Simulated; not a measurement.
## Na2H2Pd: what changed settings do

All trials start from this input:

```yaml
crystal:
  lattice:
    - [-1.762890262, 1.762890262, 5.6268466926]
    - [1.762890262, -1.762890262, 5.6268466926]
    - [1.762890262, 1.762890262, -5.6268466926]
  atoms:
    - { symbol: Na, position: [0.64034915, 0.64034915, 0.0] }
    - { symbol: Na, position: [0.35965085, 0.35965085, 0.0] }
    - { symbol: H, position: [0.85014349, 0.85014349, 0.0] }
    - { symbol: H, position: [0.14985651, 0.14985651, 0.0] }
    - { symbol: Pd, position: [0.0, 0.0, 0.0] }
basis:
  ecutwfc: 420
kpoints:
  mp_grid: { grid: [6, 6, 6] }
hamiltonian:
  xc: pbe
scf:
  occupations: { method: gaussian, width: 0.1 }
output:
  forces: true
  stress: true
  eigenvalues: true
```

Command:

```bash
dft run input.yaml --threads 1 --pin off --max-ram 1331MiB --backend cpu --events-out ev --progress --plain --runs-dir out
```

The run converges in 6 SCF iterations on 30 irreducible k-points: pressure 1.68 GPa, largest force 0.059 eV/Å, no gap.

Settings here are deliberately varied, not converged. Each trial's input is given as a difference from the reference's; energies are extrapolated to zero smearing where there is one, and pressure is positive in compression. Charged cells sit in a uniform background, and their pressures hang on that convention.

Trial 1:

```diff
 basis:
-  ecutwfc: 420
+  ecutwfc: 500
 kpoints:
-  mp_grid: { grid: [6, 6, 6] }
+  mp_grid: { kspacing: 0.64 }
 hamiltonian:
-  xc: pbe
+  xc: r2scan
 scf:
-  occupations: { method: gaussian, width: 0.1 }
+  occupations: { method: fermi_dirac, width: 0.0052 }
```

The run converges in 7 SCF iterations on 13 irreducible k-points: pressure 0.47 GPa, largest force 0.020 eV/Å, no gap.

Trial 2:

```diff
+total_charge: 41
 scf:
+  max_iter: 70
```

The program refuses the input:

```text
Error: inconsistent input (total_charge): 41 leaves -3.000 electrons of the 38 valence electrons — a charged cell must keep at least one electron
```

Trial 3:

```diff
 basis:
-  ecutwfc: 420
+  ecutwfc: 270
 hamiltonian:
-  xc: pbe
+  xc: rpbe
+  hubbard: { sites: [{ species: Pd, l: d, u_eff: 4.2 }] }
 scf:
-  occupations: { method: gaussian, width: 0.1 }
+  occupations: { method: gaussian, width: 0.0029 }
```

The run converges in 10 SCF iterations on 30 irreducible k-points: pressure 4.04 GPa, largest force 0.235 eV/Å, gap on the sampled k-points 0.15 eV (the reference is a metal, so it comes from the sampling or the changed settings). It warns that the cutoff lies under the recommended one, 420 eV for these potentials. Under a U the state reached may not be the lowest. Forces of RPBE on these PAW sets can be off by 10 %.

Trial 4:

```diff
 basis:
-  ecutwfc: 420
+  ecutrho_ratio: 2
 scf:
+  max_iter: 54
```

The run converges in 6 SCF iterations on 30 irreducible k-points: energy 0.95 meV per atom below the reference, pressure 1.77 GPa, largest force 0.059 eV/Å, no gap. It warns that the density cutoff lies under the recommended one.

Trial 5:

```diff
 hamiltonian:
+  dispersion: rvv10
 scf:
-  occupations: { method: gaussian, width: 0.1 }
+  occupations: { method: methfessel_paxton }
+  n_extra_bands: 8
+  max_iter: 72
```

The program refuses the input:

```text
Error: inconsistent input (hamiltonian.dispersion, hamiltonian.xc): `dispersion: rvv10` has no transferable b for PBE exchange — Sabatini et al. (2013) fitted b=6.3 to rPW86, and the PBE refits of Peng & Perdew (2017) are task-dependent (b=6.6 S22 / b=10.0 layered). Use `xc: {exchange: rpw86 …
```

Next try, with these keys changed back:

```diff
 hamiltonian:
-  dispersion: rvv10
```

The run converges in 6 SCF iterations on 30 irreducible k-points: energy 0.07 meV per atom above the reference, pressure 1.68 GPa, largest force 0.059 eV/Å, no gap.

Trial 6:

```diff
 kpoints:
-  mp_grid: { grid: [6, 6, 6] }
+  mp_grid: { grid: [4, 4, 4] }
 scf:
+  n_extra_bands: 12
```

The run converges in 7 SCF iterations on 13 irreducible k-points: energy 16.5 meV per atom above the reference, pressure 1.91 GPa, largest force 0.080 eV/Å, no gap.

Trial 7:

```diff
-basis:
-  ecutwfc: 420
+basis: {}
 kpoints:
-  mp_grid: { grid: [6, 6, 6] }
+  mp_grid: { grid: [4, 4, 4] }
 scf:
-  occupations: { method: gaussian, width: 0.1 }
+  occupations: { method: cold }
```

The run converges in 7 SCF iterations on 13 irreducible k-points: energy 16.6 meV per atom above the reference, pressure 1.91 GPa, largest force 0.080 eV/Å, no gap.

Trial 8:

```diff
 basis:
+  ecutrho_ratio: 1
+  xc_grid: 3
 kpoints:
-  mp_grid: { grid: [6, 6, 6] }
+  mp_grid: { grid: [2, 2, 2] }
 hamiltonian:
-  xc: pbe
+  xc: pw92
 scf:
+  n_extra_bands: 5
+  convergence: { dr2_threshold: "1e-4 eV" }
+  max_iter: 57
```

The run converges in 7 SCF iterations on 4 irreducible k-points: pressure 1.50 GPa, largest force 0.138 eV/Å, no gap. It warns that the density cutoff lies under the recommended one; that the SCF threshold is loose for the forces; that not every printed level is settled; that the SCF threshold is loose for the stress.

Trial 9:

```diff
 basis:
-  ecutwfc: 420
+  ecutwfc: "16 Ry"
 scf:
-  occupations: { method: gaussian, width: 0.1 }
+  occupations: { method: cold, width: 0.56 }
```

The run converges in 8 SCF iterations on 30 irreducible k-points: energy 1.88 eV per atom above the reference, pressure 2.37 GPa (unreliable at so low a cutoff), largest force 0.344 eV/Å (unreliable too), no gap. It warns that the cutoff lies under the recommended one, 420 eV for these potentials.

Trial 10:

```diff
 basis:
-  ecutwfc: 420
+  ecutwfc: 300
```

The run converges in 7 SCF iterations on 30 irreducible k-points: energy 65.0 meV per atom above the reference, pressure 1.56 GPa, largest force 0.055 eV/Å, no gap. It warns that the cutoff lies under the recommended one, 420 eV for these potentials.

Cost: 10 of the runs behind this (inputs of 5 atoms) needed 1.7 to 8.4 s of wall time each (median 3.9 s), on one thread (processor not recorded). For example: PBE single point (7 runs), 2.8 to 5.8 s each; RPBE+U single point, 7.6 s; r2SCAN single point, 8.4 s. Each time covers all that its run computed. The program was a development build.
